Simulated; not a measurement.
# How much do the gradients of As2O3 depend on the method?

Cell: a computed structure from the Materials Project (it need not be an observed phase).

```cif
data_As2O3
_symmetry_space_group_name_H-M 'Fd-3m:1'
_symmetry_Int_Tables_number 227
_cell_length_a 11.1472
_cell_length_b 11.1472
_cell_length_c 11.1472
_cell_angle_alpha 90.000
_cell_angle_beta 90.000
_cell_angle_gamma 90.000
loop_
_atom_site_label
_atom_site_type_symbol
_atom_site_symmetry_multiplicity
_atom_site_Wyckoff_symbol
_atom_site_fract_x
_atom_site_fract_y
_atom_site_fract_z
As As 32 e 0.3529 0.3529 0.8529
O O 48 f 0.2500 0.4237 0.7500
```

One atom of each set is listed; the run and its k-mesh use a cell of 20 atoms with edges of 7.88, 7.88, 7.88 Å.

First run. Method: Kohn–Sham DFT, PBE, plane waves and PAW, scalar-relativistic, 420 eV cutoff, Γ-centred 4×4×4 k-points, Fermi–Dirac smearing 0.02 eV.

| site | V_zz (10²¹ V/m²) | η |
| --- | --- | --- |
| As | -27.0 | 0.00 |
| O | 11.86 | 0.71 |

Second run. The same atoms and settings, except that the functional is r2SCAN and the cutoff is 500 eV.

(1) Given the first result, estimate the second.

## Answers

(1) 

| site | V_zz | η | change of V_zz |
| --- | --- | --- | --- |
| As | -28.9 | 0.00 | -1.88 |
| O | 12.38 | 0.69 | +0.52 |

The largest change of V_zz is on As, from -27.0 to -28.9. In per cent, |V_zz| changes by +7 on As, +4 on O (all sites that start above 0.5).

For the first run: The largest force is 0.5 eV/Å, so the atoms aren't at the calculated equilibrium and relaxing them would move these values.

Of two timed runs behind this (inputs of 20 atoms), the shorter took 23 s of wall time and the longer 41 s, on one thread of Intel Xeon Platinum 8375C (Ice Lake). Launch command: `dft run input.yaml --threads 1 --pin off --max-ram 2560MiB --backend cpu --events-out ev --progress --plain --runs-dir out`. The hosts were shared with other jobs. The program was a development build.
